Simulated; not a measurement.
# Turning moments in MnRh (Pm-3m)

```yaml
crystal:
  lattice:
    - [0.00000, 3.04400, 3.04400]
    - [3.04400, 0.00000, 0.00000]
    - [0.00000, 3.04400, -3.04400]
  atoms:
    - { symbol: Mn, position: [0.00000, 0.00000, 0.00000] }
    - { symbol: Mn, position: [0.50000, 0.00000, 0.50000] }
    - { symbol: Rh, position: [0.50000, 0.50000, 0.00000] }
    - { symbol: Rh, position: [0.00000, 0.50000, 0.50000] }
```

Geometry: a structure as deposited in COD, repeated to hold the magnetic orders; nothing is relaxed.

Functional, mesh and filling: PBE, 8×12×8 k mesh, Fermi–Dirac smearing of 0.05 eV. PAW means the program on its default frozen-core files. Site moments are integrated in spheres about the atoms. Start moments (μB): Mn1 3.5, Mn2 3.5, Rh3 0.5, Rh4 0.5.

The runs use spinors without spin–orbit coupling. In the held states a penalty keeps the direction of every atom that starts with a moment, the untilted ones along z, with sizes free, and the energy is taken at the target. Energies count from the run that starts parallel.

```
                               state  ΔF PAW (meV/atom)  largest moment, PAW (μB)  size of M, PAW (μB/cell)  directions kept
         parallel moments on spinors                0.0                      3.48                         ?              yes
   Mn2 tilted by 20° from z and held                  ?                      3.48                      8.08              yes
   Mn2 tilted by 50° from z and held               +4.7                      3.50                      7.40              yes
   Mn2 tilted by 90° from z and held              +11.2                      3.54                      5.68              yes
  Mn2 tilted by 130° from z and held              +10.4                      3.56                      3.27              yes
start Mn1↑ Mn2↓ Rh3↑ Rh4↑ on spinors               +5.1                      3.57                      0.00               no
```

Task: Fill in "ΔF PAW (meV/atom)" for the row "Mn2 tilted by 20° from z and held".

Result: +0.8.

Task: What belongs in the row "parallel moments on spinors", column "size of M, PAW (μB/cell)"?

Result: 8.21.

For the state «Mn2 tilted by 130° from z and held», by PAW: Site moments (μB): Mn1 (0.00, 0.00, 3.54); Mn2 (2.73, 0.00, -2.29); Rh3 (0.01, 0.00, 0.16); Rh4 (0.01, 0.00, 0.16). Cell moment 3.27 μB.

The runs typed with the search for lower states off end where their start leads. None of this fixes the real material's magnetic order: only patterns that fit the cell were computed, at zero temperature, with a functional that can overstate moments. Left out because it lost a held moment or its direction: PAW, Mn2 tilted by 160° from z and held.

Cost: 6 timed runs behind this (inputs of 4 atoms) took 70 s to 2.9 min of wall time each (median 2 min), on 2 threads of Arm Neoverse V1. Launch command: `dft run input.yaml --threads 2 --pin off --max-ram 6144MiB --backend cpu --events-out ev --progress --plain --runs-dir out`. The hosts were shared with other jobs. The program was a development build.
